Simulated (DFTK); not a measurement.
**TePb under changes of volume**

One of the cells (32.055 Å³/atom); the others are scaled copies at fixed shape and fractional positions:

```
Pb Te
1.0
     4.00229    0.00000    0.00000
     0.00000    4.00229    0.00000
     0.00000    0.00000    4.00229
Pb Te
1 1
Direct
  0.00000 0.00000 0.00000
  0.50000 0.50000 0.50000
```

Measurements of this composition are mostly on another form, of space group No. 225.

```yaml
Program: DFTK 0.8.2
Functional: BLYP
Potentials_or_basis: dojo.nc.sr.pbe.v0_4_1.standard.upf (PBE)
Cutoff: 1088 eV
k_mesh: 4 × 4 × 4
Occupations: fermi-dirac, width 0.05 eV
Spin: no spin polarisation
```

```tsv
volume (Å³/atom)	energy over the lowest point (meV/atom)	pressure (GPa)
30.132	107.04	7.7
30.773	78.57	6.4
31.414	54.96	5.3
32.055	35.70	4.2
32.696	?	?
33.337	8.54	2.5
33.978	0.00	1.7
```

What does the run at 32.696 Å³/atom give?

Energy over the lowest point 20.36 meV/atom; pressure 3.3 GPa.

Worked out: A Birch-Murnaghan fit of order 3 (a polynomial in V^(-2/3)) to the other rows has no minimum within the range. It gives 20.34 meV/atom at 32.696 Å³/atom, against the run's 20.36, and -dE/dV = 3.4 GPa, against 3.3.

Energies are extrapolated to zero smearing.

Caveats: all runs use coarse meshes; the minimum lies near or beyond the end of the volumes run; the potentials were made for another functional, which shifts forces and pressure.

Time and hardware: 7 timed runs behind this (BLYP single point; inputs of 2 atoms) took 16 to 19 s of wall time each (median 17 s), on one thread of AMD EPYC 9R45 (Zen 5). Launch command: `julia --threads=1 run.jl`. The hosts were shared with other jobs.
